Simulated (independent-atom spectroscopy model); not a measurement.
LiAs: ion backscattering

Material: LiAs, density 3.773 g/cm³ (from a cell in the Crystallography Open Database). Simulated ion backscattering from a thin film (Rutherford cross sections with L'Ecuyer screening, mean atomic weights, no energy loss or resonances); ideal resolution, and atoms about as light as the ion give no peak.

Input settings:

```yaml
task: "rbs"
elements: ["Li", "As"]
counts: [1, 1]
density: 3.773   # g/cm^3
ion: "He"
ion_energy: 2.0   # MeV
scattering_angle: 120   # deg
```

Conditions: 2 MeV ⁴He ions, scattering angle 120°.

```
energy (keV)  assignment  relative intensity  kinematic factor  cross section (b/sr)
         269          Li                0.52            0.1344                0.0128
        1704          As               100.0            0.8518                  2.49
```

Q: How do the shares of the listed intensity compare with the atomic fractions?

A: As: 99.5 % of the intensity, 50.0 % of the atoms; Li: 0.5 % of the intensity, 50.0 % of the atoms. The Rutherford cross section grows roughly as Z².
